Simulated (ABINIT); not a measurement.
# HfS2 (P-3m1) in ABINIT: notebook, part 2 of 2

ABINIT 10.8.3 (patched build). Earlier steps stand in the parts before.

## 3. Band structure, BP86

Contents of run.abi:

```
ndtset 2

pp_dirpath "./"
pseudos "Hf.GGA_PBE-JTH.xml, S.GGA_PBE-JTH.xml"

acell 6.8779684858 6.8779684858 11.4433545989
rprim
     1.0000000000     0.0000000000     0.0000000000
    -0.5000000000     0.8660254038     0.0000000000
     0.0000000000     0.0000000000     1.0000000000
ntypat 2
znucl 72 16
natom 3
typat 1 2 2
xred
     0.0000000000     0.0000000000     0.0000000000
     0.3333333333     0.6666666667     0.2360479500
     0.6666666667     0.3333333333     0.7639520500

ecut 20.0
pawecutdg 40.0

ixc -106132

occopt 3
tsmear 0.00183747

nstep 100

iomode 3
prtwf 0
prteig 0
prtebands 0
enunit 1
prtden1 1

kptopt1 1
ngkpt1 8 8 5
nshiftk1 1
shiftk1 0.0 0.0 0.0
nband1 16
tolvrs1 1.0e-9

iscf2 -2
getden2 1
nband2 20
nbdbuf2 2
tolwfr2 1.0e-12
kptopt2 -7
ndivsm2 6
prteig2 1
prtvol2 -3
kptbounds2
     0.0000000000     0.0000000000     0.0000000000
     0.5000000000     0.0000000000     0.0000000000
     0.3333333333     0.3333333333     0.0000000000
     0.0000000000     0.0000000000     0.0000000000
     0.0000000000     0.0000000000     0.5000000000
     0.5000000000     0.0000000000     0.5000000000
     0.3333333333     0.3333333333     0.5000000000
     0.0000000000     0.0000000000     0.5000000000
```

Potentials or basis: JTH PAW PBE v2.0.

Command:

```sh
$ abinit run.abi > log 2>&1
```

It converged, with:

```
Free energy                                           : -1930.2418 eV
Pressure                                              : 1.8 GPa
Largest force                                         : 0.175 eV/Å
Band gap on the k mesh                                : 1.20 eV, indirect (least direct gap 1.91 eV)
Band gap along the path                               : 1.18 eV, indirect (least direct gap 1.97 eV)
Valence electrons inside the program's atomic spheres : Hf 9.41; S 3.62
```

Forces on the atoms (eV/Å):
```
Hf   0.000  0.000  0.000
S    0.000  0.000  0.175
S    0.000  0.000 -0.175
```

Stress tensor (GPa, compression positive):
```
1.71 0.00 0.00
0.00 1.71 0.00
0.00 0.00 2.07
```

Levels at the corners of the path, in eV from the valence-band top:
| point | band 10 | band 11 | band 12 | band 13 | band 14 | band 15 |
| --- | --- | --- | --- | --- | --- | --- |
| Γ | -0.06 | -0.04 | -0.04 | 2.01 | 2.01 | 2.68 |
| M | -2.37 | -1.74 | -1.22 | 1.33 | 4.02 | 4.04 |
| K | -2.01 | -2.01 | -1.60 | 2.61 | 3.72 | 3.72 |
| Γ | -0.06 | -0.04 | -0.04 | 2.01 | 2.01 | 2.68 |
| A | -1.61 | -0.13 | -0.13 | 1.98 | 1.98 | 2.93 |
| L | -2.26 | -1.05 | -0.89 | 1.18 | 4.01 | 4.08 |
| H | -2.01 | -1.75 | -1.75 | 2.77 | 3.43 | 3.43 |
| A | -1.61 | -0.13 | -0.13 | 1.98 | 1.98 | 2.93 |

Caveat: the PAW data sets were made with another functional, which shifts forces and pressure a little; spin-orbit coupling is left out, which moves the levels of the heavy elements.

## 4. Band structure, LDA

Changes to run.abi since step 3:

```diff
@@ -1,7 +1,10 @@
+# Datasets: ground state, then fixed potential
 ndtset 2
 
+# Pseudopotentials
 pp_dirpath "./"
-pseudos "Hf.GGA_PBE-JTH.xml, S.GGA_PBE-JTH.xml"
+pseudos "Hf.LDA_PW-JTH.xml, S.LDA_PW-JTH.xml"
 
-acell 6.8779684858 6.8779684858 11.4433545989
+# Structure
+acell 3.63966418 3.63966418 6.05556247 Angstrom
 rprim
@@ -19,2 +22,3 @@
 
+# Plane-wave basis
 ecut 20.0
@@ -22,4 +26,6 @@
 
-ixc -106132
+# Exchange and correlation
+ixc 7
 
+# Bands and occupations
 occopt 3
@@ -27,4 +33,6 @@
 
+# SCF cycle
 nstep 100
 
+# Output
 iomode 3
@@ -33,5 +41,8 @@
 prtebands 0
-enunit 1
 prtden1 1
+prtvha1 1
+prtvclmb1 1
+prtpot1 1
 
+# Dataset 1
 kptopt1 1
@@ -43,2 +54,3 @@
 
+# Dataset 2: bands along G-M-K-G-A-L-H-A
 iscf2 -2
@@ -49,3 +61,3 @@
 kptopt2 -7
-ndivsm2 6
+ndivsm2 8
 prteig2 1
```

Potentials or basis: JTH PAW LDA v2.0.

Command:

```sh
$ abinit run.abi > log 2>&1
```

The run converged. Its results:

* Free energy: -1937.1582 eV
* Pressure: -4.3 GPa
* Largest force: 0.263 eV/Å
* Band gap on the k mesh: 1.06 eV, indirect (least direct gap 1.77 eV)
* Band gap along the path: 1.04 eV, indirect (least direct gap 1.84 eV)
* Valence electrons inside the program's atomic spheres: Hf 9.44; S 3.60

Forces on the atoms (eV/Å):
```
Hf   0.000  0.000  0.000
S    0.000  0.000 -0.263
S    0.000  0.000  0.263
```

Stress tensor (GPa, compression positive):
```
-4.87  0.00  0.00
 0.00 -4.87  0.00
 0.00  0.00 -3.18
```

Levels at the corners of the path, in eV from the valence-band top:
```tsv
point	band 10	band 11	band 12	band 13	band 14	band 15
Γ	-0.07	-0.03	-0.03	1.88	1.88	2.53
M	-2.43	-1.78	-1.24	1.19	3.90	3.90
K	-2.05	-2.05	-1.63	2.45	3.61	3.61
Γ	-0.07	-0.03	-0.03	1.88	1.88	2.53
A	-1.69	-0.12	-0.12	1.85	1.85	2.79
L	-2.30	-1.05	-0.90	1.04	3.89	3.94
H	-2.06	-1.77	-1.77	2.62	3.30	3.30
A	-1.69	-0.12	-0.12	1.85	1.85	2.79
```

Caveat: spin-orbit coupling is left out, which moves the levels of the heavy elements.

## 5. Overview

| level | potentials or basis | gap on the mesh (eV) | pressure (GPa) | largest force (eV/Å) |
| --- | --- | --- | --- | --- |
| SOGGA | JTH PAW PBE v2.0 | 1.12 | -2.5 | 0.09 |
| BP86 | JTH PAW PBE v2.0 | 1.20 | 1.8 | 0.18 |
| LDA | JTH PAW LDA v2.0 | 1.06 | -4.3 | 0.26 |

Alike in all rows: task band structure; no spin polarisation; cell as given; k mesh 8 × 8 × 5; cutoff (eV) 544; smearing fermi-dirac 0.05 eV.

Caveats: spin-orbit coupling is left out, which moves the levels of the heavy elements; the PAW data sets were made with another functional, which shifts forces and pressure a little (some runs).

Total energies depend on the potentials used, so only differences within one code and one set of settings carry meaning.

## 6. Against experiment

Step 2. A measured gap of HfS2 is 1.96 eV (indirect; quoted in “Stress-Tuned Optical Transitions in Layered 1T-MX2 (M=Hf, Zr, Sn; X=S, Se) Crystals”, 2022, pmc:9565717); the calculated 1.10 eV misses it by -0.86 eV. Spin-orbit coupling on Hf is left out. The value is that of SOGGA, without temperature or zero-point motion. The cell is a database's relaxed one, not the measured one, which moves gaps too.

Step 3. Against the measured gap of HfS2, 1.96 eV (indirect; quoted in “Stress-Tuned Optical Transitions in Layered 1T-MX2 (M= Hf, Zr, Sn; X= S, Se) Crystals”, 2022, arxiv:2210.12074), the calculated 1.18 eV is off by -0.78 eV. Spin-orbit coupling on Hf is left out. The value is that of BP86, without temperature or zero-point motion. The cell is a database's relaxed one, not the measured one, which moves gaps too.

Step 4. A measured gap of HfS2 is 1.96 eV (indirect; quoted in “Stress-Tuned Optical Transitions in Layered 1T-MX2 (M=Hf, Zr, Sn; X=S, Se) Crystals”, 2022, pmc:9565717); the calculated 1.04 eV misses it by -0.92 eV. Spin-orbit coupling on Hf is left out. The value is that of LDA, without temperature or zero-point motion. Semilocal functionals fall short of measured gaps as a rule. The cell is a database's relaxed one, not the measured one, which moves gaps too.
